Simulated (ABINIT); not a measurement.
A run of ABINIT 10.8.3 (patched build):

The input run.abi:

```
# Datasets: ground state, then fixed potential
ndtset 2

# Pseudopotentials
pp_dirpath "./"
pseudos "Bi.GGA_PBE-JTH.xml, Te.GGA_PBE-JTH.xml, S.GGA_PBE-JTH.xml"

# Structure
acell 3*1.0
rprim
     8.3946112940     0.0000000000     0.0000000000
     0.0065107779     8.4002125296     0.0000000000
     3.6317509817     3.1430692224    17.4111433744
ntypat 3
znucl 83 52 16
natom 5
typat 1 1 2 2 3
xred
     0.1358860000     0.1107450000     0.7246820000
     0.8641140000     0.8892550000     0.2753180000
     0.3227840000     0.3302480000     0.3521360000
     0.6772160000     0.6697520000     0.6478640000
     0.0000000000     0.0000000000     0.0000000000
chkprim 0
chksymtnons 0
tolsym 1.0e-6

# Plane-wave basis
ecut 22.0
pawecutdg 44.0
pawxcdev 0

# Exchange and correlation
ixc -116133

# Bands and occupations
occopt 3
tsmear 0.05 eV

# SCF cycle
nstep 100

# Output
iomode 3
prtwf 0
prteig 0
prtebands 0
prtden1 1

# Dataset 1
kptopt1 1
ngkpt1 5 5 3
nshiftk1 1
shiftk1 0.0 0.0 0.0
nband1 29
tolvrs1 1.0e-9

# Dataset 2: bands along X-G-Y
iscf2 -2
getden2 1
nband2 35
nbdbuf2 4
tolwfr2 1.0e-11
kptopt2 -2
ndivsm2 5
prteig2 1
kptbounds2
    -0.5000000000     0.5000000000     0.0000000000
     0.0000000000     0.0000000000     0.0000000000
     0.0000000000     0.0000000000    -0.5000000000
```

Potentials or basis: JTH PAW PBE v2.0.

Launch:

```bash
$ abinit run.abi > log 2>&1
```

Hardware: 1 thread of AMD EPYC 7R43 64-Core Processor (Zen 3) (shared host).

Estimate the wall time of this run.

Wall time 14 min on 1 thread of AMD EPYC 7R43 64-Core Processor (Zen 3), on a shared host, peak memory 0.35 GiB. Counts: scf iterations 19, mpi ranks 1, k points 38, bands 29, plane waves 6083.
